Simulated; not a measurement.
Level of theory: DFT PBE, scalar-relativistic, plane waves, PAW. Settings: cutoff 420 eV, Γ-centred meshes spaced at most about 0.3 Å⁻¹, and about 0.25 Å⁻¹ or finer for metals (2π included), Gaussian smearing. No spin polarisation in the final relaxations.

Temperature and zero-point effects are left out.

Two forms of ZrGe were relaxed alike.

A.

```xyz
2
Lattice="3.0790 0.0000 0.0000 -1.5395 2.6665 0.0000 0.0000 0.0000 5.4654" Properties=species:S:1:pos:R:3 pbc="T T T"
Zr    0.0000    0.0000    0.0000
Ge    0.0000    0.0000    2.7327
```

B.

```xyz
8
Lattice="7.1065 0.0000 0.0000 0.0000 3.9432 0.0000 0.0000 0.0000 5.4230" Properties=species:S:1:pos:R:3 pbc="T T T"
Zr    4.8185    0.9858    3.4313
Zr    2.2880    2.9574    1.9916
Zr    5.8413    2.9574    0.7199
Zr    1.2652    0.9858    4.7031
Ge    3.8886    0.9858    0.8376
Ge    3.2179    2.9574    4.5853
Ge    6.7711    2.9574    3.5491
Ge    0.3354    0.9858    1.8738
```

Task: Which is lower in energy, and by how much?

Result: B is lower, by 1.06 eV/atom. A has space group P6/mmm (No. 191), 22.4 Å³/atom and no gap on its mesh; B has the FeB type, space group Pnma (No. 62), 19.0 Å³/atom and no gap. Counting Ge atoms around Zr (those within 1.25 times the shortest such distance or 1.15 times the sum of covalent radii), A has Zr 2 and B has Zr 7. The denser one is the lower, and pressure would at first widen the difference. In A, Zr is surrounded by 2 Ge at 2.73 Å and 6 Zr at 3.08 Å; Ge is surrounded by 2 Zr at 2.73 Å and 6 Ge at 3.08 Å. In B, around Zr lie 5 Ge at 2.76–2.79 Å and 2 Ge at 2.98–3.05 Å; Ge has 2 Ge at 2.67 Å, 5 Zr at 2.76–2.79 Å and 2 Zr at 2.98–3.05 Å. Origin: A was invented; B is a Materials Project cell, relaxed.

The zero gap of Pnma may come from the functional, which often closes small gaps, or the cell may be a true semimetal. Cells relaxed within their symmetry can be saddle points.

Time and hardware: of two of the runs behind this (PBE cell relaxation; inputs of 2 to 8 atoms), the shorter took 1.7 min of wall time and the longer 12 min, on one thread of Intel Xeon at 2.7 GHz. Launch command: `dft run input.yaml --threads 1 --pin off --max-ram 2560MiB --backend cpu --events-out ev --progress --plain --runs-dir out`. The hosts were shared, and the program was a development build.
